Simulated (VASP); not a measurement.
# GaN (Fm-3m) in VASP: notebook, part 4 of 4

VASP 6.6.1. Earlier steps stand in the parts before.

### 7 G0W0 quasiparticle levels, PBE

Contents of POSCAR:

```
GaN
1.0
    0.0000000000      2.1352350000      2.1352350000
    2.1352350000      0.0000000000      2.1352350000
    2.1352350000      2.1352350000      0.0000000000
Ga N
1 1
Direct
    0.0000000000      0.0000000000      0.0000000000
    0.5000000000      0.5000000000      0.5000000000
```

Contents of INCAR.step1:

```
SYSTEM = GaN
ALGO = Fast
EDIFF = 1E-8
ENCUT = 450
GGA = PE
ISMEAR = 0
LASPH = .True.
LCHARG = .False.
LREAL = .False.
LWAVE = .True.
NELM = 60
PREC = Accurate
SIGMA = 0.01
```

Contents of INCAR.step2:

```
SYSTEM = GaN
ALGO = Exact
EDIFF = 1E-8
ENCUT = 450
GGA = PE
ISMEAR = 0
ISTART = 1
LASPH = .True.
LCHARG = .False.
LOPTICS = .True.
LREAL = .False.
LWAVE = .True.
NBANDS = 125
NELM = 1
PREC = Accurate
SIGMA = 0.01
```

Contents of INCAR.step3:

```
SYSTEM = GaN
ALGO = EVGW0
EDIFF = 1E-8
ENCUT = 450
ENCUTGW = 150
GGA = PE
ISMEAR = 0
ISTART = 1
LASPH = .True.
LCHARG = .False.
LREAL = .False.
LWAVE = .False.
NBANDS = 125
NBANDSGW = 17
NELMGW = 1
NOMEGA = 48
PREC = Accurate
PRECFOCK = Fast
SIGMA = 0.01
```

Contents of KPOINTS:

```
k-points
0
Gamma
  3 3 3
  0 0 0
```

Potentials or basis: VASP PAW PBE potentials, release 64 (Ga_d_GW, N_GW).

Run with:

```console
cat potpaw_PBE.64/Ga_d_GW/POTCAR potpaw_PBE.64/N_GW/POTCAR > POTCAR
cp INCAR.step1 INCAR
mpirun -np 1 vasp_std > vasp.out
cp INCAR.step2 INCAR
mpirun -np 1 vasp_std > vasp.out
cp INCAR.step3 INCAR
mpirun -np 1 vasp_std > vasp.out
```

OUTCAR:

```text
SYSTEM = GaN
   EDIFF = 1E-8
   ENCUT = 450
   ENCUTGW = 150
   GGA = PE
   ISMEAR = 0
   ISTART = 1
   LASPH = .True.
   LREAL = .False.
   NELMGW = 1
   PREC = Accurate
   PRECFOCK = Fast

 Found      4 irreducible k-points:

 Following reciprocal coordinates:
            Coordinates               Weight
  0.000000  0.000000  0.000000      1.000000
  0.333333  0.000000  0.000000      8.000000
  0.333333  0.333333  0.000000      6.000000
 -0.333333  0.333333  0.000000     12.000000
[... 59 lines left out ...]
   ENCUTGWSOFT         = 120.0    soft cutoff for Coulomb kernel in GW response function in eV
   ENCUTLF             =  -1.0    cutoff for local field effects
   NELMGW              =     1    number of iterations in solving QP/BSE equation
   NELMHF              =     1    number of iterations in the inner HF iteration
   NKREDLFX            =     1    NKREDLFY  =   1   NKREDLFZ  =   1
 non-spin polarized calculation
 Gauss-broadening in eV      SIGMA  =   0.01
  energy-cutoff  :      450.00
  volume of cell :       19.47
 maximum number of plane-waves:       432
 NGX is ok and might be reduce to    24
  NGX = 12; NGY = 12; NGZ = 12
   NGX = 11   NGY = 11   NGZ = 11
 maximum number of plane-waves:        84

 QP shifts <psi_nk| G(iteration)W_0 |psi_nk>: iteration 1
 for sc-GW calculations column KS-energies equals QP-energies in previous step
 and V_xc(KS)=  KS-energies - (<T + V_ion + V_H > + <T+V_H+V_ion>^1  + <V_x>^1)

 k-point   1 :       0.0000    0.0000    0.0000
  band No.  KS-energies  QP-energies   sigma(KS)   V_xc(KS)     V^pw_x(r,r')   Z            occupation Imag(sigma)

      1      -9.5376     -10.5948     -15.8024     -14.4207     -24.1393       0.7652       2.0000       1.4982
      2      -6.8856      -9.5869     -25.3673     -21.6616     -35.0060       0.7289       2.0000       0.2584
      3      -6.8856      -9.5869     -25.3673     -21.6616     -35.0060       0.7289       2.0000       0.2584
      4      -6.8856      -9.5869     -25.3673     -21.6616     -35.0060       0.7289       2.0000       0.2584
      5      -6.7935      -9.5496     -25.6308     -21.8539     -35.4739       0.7297       2.0000       0.3029
      6      -6.7935      -9.5496     -25.6308     -21.8539     -35.4739       0.7297       2.0000       0.3029
[... 59 lines left out ...]
      3      -6.8688      -9.5784     -25.4529     -21.7284     -35.3046       0.7275       2.0000       0.3195
      4      -6.8067      -9.5010     -25.3522     -21.6602     -34.9837       0.7298       2.0000       0.2670
      5      -6.6877      -9.4233     -25.6281     -21.9037     -35.3089       0.7345       2.0000       0.2531
      6      -4.5080      -6.0541     -21.0251     -18.9229     -29.2231       0.7355       2.0000       0.7016
[... 9 lines left out ...]
     16      30.1108      30.5704     -11.4619     -12.0552      -3.8149       0.7747       0.0000      -1.0453
     17      34.9388      35.6325     -12.4769     -13.3243      -4.4134       0.8186       0.0000      -1.4883
```

OUTCAR.step1:

```text
SYSTEM = GaN
   EDIFF = 1E-8
   ENCUT = 450
   GGA = PE
   ISMEAR = 0
   LASPH = .True.
   LREAL = .False.
[... 172 lines left out ...]
      0.00000      0.00000      0.00000         0.000000      0.000000     -0.000000
      2.13524      2.13524      2.13524        -0.000000     -0.000000      0.000000
 -----------------------------------------------------------------------------------
    total drift:                                0.000000     -0.000000     -0.000000

  FREE ENERGIE OF THE ION-ELECTRON SYSTEM (eV)
  ---------------------------------------------------
  free  energy   TOTEN  =       -10.6773697043 eV

  energy  without entropy=      -10.6773697043  energy(sigma->0) =      -10.67736970
```

OUTCAR.step2:

```text
SYSTEM = GaN
   EDIFF = 1E-8
   ENCUT = 450
   GGA = PE
[... 539 lines left out ...]
  --------------------------------------------------------------------------------------------------------------
     0.00000    20.72282    20.72282    20.72282    -0.00000    -0.00000    -0.00000
     2.36361    13.98792    13.98792    13.98792    -0.00000    -0.00000    -0.00000
     4.72722    40.04534    40.04534    40.04534    -0.00000    -0.00000    -0.00000
     7.09083    -4.19848    -4.19848    -4.19848     0.00000     0.00000     0.00000
     9.45444     5.89985     5.89985     5.89985     0.00000     0.00000    -0.00000
    11.81804    -5.10253    -5.10253    -5.10253    -0.00000     0.00000     0.00000
[... 92 lines left out ...]
   231.63368     0.97674     0.97674     0.97674     0.00000     0.00000     0.00000
   233.99729     0.97729     0.97729     0.97729     0.00000     0.00000     0.00000
```

It took 13 s on 1 thread of Intel Xeon 6975P-C (Granite Rapids), shared host; peak memory 0.16 GiB.

These settings aren't checked as converged: the numbers below hold their error.

Results:

| Quantity | Value |
| --- | --- |
| Band gap on the k mesh, mean-field level | 2.07 eV, indirect (least direct gap 2.26 eV) |
| Quasiparticle gap | 2.96 eV |
| Least direct quasiparticle gap | 3.13 eV |

Caveat: the k mesh is coarse (spacing up to 0.85 Å⁻¹), so the values aren't converged; bands, screening cutoff and mesh are small and nothing is extrapolated, so the quasiparticle values aren't converged; an odd mesh through Γ misses points on the zone boundary, where band edges often lie.
